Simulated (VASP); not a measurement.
Crystal: SiGe.

```xyz
4
Lattice="3.8728 0.0184 -0.0217 -1.9204 3.3310 0.0595 -0.0358 0.0928 6.5854" Properties=species:S:1:pos:R:3 pbc="T T T"
Ge    0.0106    2.2268    0.0350
Ge    1.9238    1.1691    3.3007
Si   -0.0028    2.2616    2.4994
Si    1.9103    1.2038    5.7650
```

The cell comes from a database or a generator and needn't be the stable form of this composition.

The cell isn't the ideal one: cell strained at random at fixed volume.

- Program: VASP 6.6.1
- Task: relaxation of the atoms
- Functional: BLYP
- Dispersion: D4
- Potentials or basis: VASP PAW PBE potentials, release 64 (Ge, Si)
- Cutoff: 500 eV
- k mesh: 8 × 8 × 4
- Occupations: gaussian, width 0.05 eV
- Spin: no spin polarisation

At the start: pressure 1.9 GPa; volume 21.29 Å³/atom.

Problem. Where does the relaxation end?

Solution. Over 5 steps the energy falls by 3.3 meV/atom; space group Cc (No. 9, to 0.05 Å).

The path:
| step | energy change (eV) | largest force (eV/Å) | pressure (GPa) |
| --- | --- | --- | --- |
| 1 | 0.0000 | 0.4084 | 1.92 |
| 2 | -0.0125 | 0.0873 | 1.69 |
| 3 | -0.0131 | 0.0266 | 1.72 |
| 4 | -0.0131 | 0.0282 | 1.71 |
| 5 | -0.0131 | 0.0099 | 1.71 |

Final structure:
```xyz
4
Lattice="3.8728 0.0184 -0.0217 -1.9204 3.3310 0.0595 -0.0358 0.0928 6.5854" Properties=species:S:1:pos:R:3 pbc="T T T"
Ge    0.0100    2.2179    0.0492
Ge    1.9301    1.1633    3.3149
Si   -0.0090    2.2674    2.4852
Si    1.9109    1.2127    5.7508
```

Caveat: the PAW data sets were made with another functional, which shifts forces and pressure a little.

Run time: the BLYP+D4 relaxation behind this (4 atoms in its input) took 3.7 min of wall time on one MPI rank of AMD EPYC 7R13 (Zen 3). Launch command: `mpirun -np 1 vasp_std > vasp.out`. The host was shared with other jobs.
